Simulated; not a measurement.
# TaSiGe: what symmetry allows forces and stress to be

```xyz
9
Lattice="4.9859 0.0491 0.0198 -2.4504 4.3425 0.0198 0.0271 0.0469 6.9033" Properties=species:S:1:pos:R:3 pbc="T T T"
Ta    1.3165    0.7764    3.4767
Ta    3.6947    0.8050    1.1704
Ta    2.5575    2.9258    5.7673
Si   -1.1740    2.2351    3.4130
Si    1.3222    2.1748    1.1704
Si    0.0489    4.3533    5.8310
Ge    1.2476    3.7234    3.4425
Ge   -1.1710    3.6142    1.1704
Ge   -0.0292    1.5120    5.8016
```

All numbers below come from an electronic-structure code, DFT PBE, scalar-relativistic, plane waves, PAW.

Plane waves to 420 eV, a k mesh through Γ of 9×9×6 on the computed 9-atom cell and Gaussian smearing (0.10 eV); no spin polarisation.

This distorted cell has space group C2, with 2 operations.

**Question.** Without a calculation: in which directions can each atom feel a force?

**Answer.** A force must be left unchanged by every operation that keeps its atom in place, so it lies in the space that those operations leave fixed. Atoms that the group maps onto each other feel forces of one size.
| atom | site symmetry | operations at the site | equivalent to atom | allowed force (Cartesian) |
| --- | --- | --- | --- | --- |
| Ta1 | 1 | 1 | 1 | any direction |
| Ta2 | 2 | 2 | 2 | along (0.87, -0.50, 0.00) |
| Ta3 | 1 | 1 | 1 | any direction |
| Si4 | 1 | 1 | 4 | any direction |
| Si5 | 2 | 2 | 5 | along (0.87, -0.50, 0.00) |
| Si6 | 1 | 1 | 4 | any direction |
| Ge7 | 1 | 1 | 7 | any direction |
| Ge8 | 2 | 2 | 8 | along (0.87, -0.50, 0.00) |
| Ge9 | 1 | 1 | 7 | any direction |

That leaves 12 independent force components of 27, tied by 1 condition that the forces sum to zero, so 11 remain. A relaxation in this cell that keeps the symmetry moves the atoms in these directions alone.

**Question.** And the stress tensor?

**Answer.** It must be invariant under the point group, which leaves 4 independent components. Linear relations between components hold in this frame.

**Question.** Do the computed values obey this?

**Answer.** Yes. Forces (eV/Å):
```
Ta1 -0.387  0.208  0.058
Ta2  0.370 -0.213  0.000
Ta3 -0.373  0.231 -0.058
Si4  0.082  0.019  0.419
Si5 -0.467  0.270  0.000
Si6  0.025 -0.080 -0.419
Ge7  0.252 -0.609  0.524
Ge8 -0.155  0.089  0.000
Ge9  0.653  0.086 -0.524
```

Stress (GPa, compression positive, xx yy zz yz xz xy): -7.35 -9.69 -12.41 -1.67 -0.96 -2.02. The program imposes the same operations on density, forces and stress, so this confirms the analysis and is no independent test of the calculation.

Spin–orbit coupling is left out, which can shift energies with elements as heavy as these.

The PBE single point behind this (9 atoms in its input) needed 46 s of wall time on 2 threads (processor not recorded). The program was a development build.
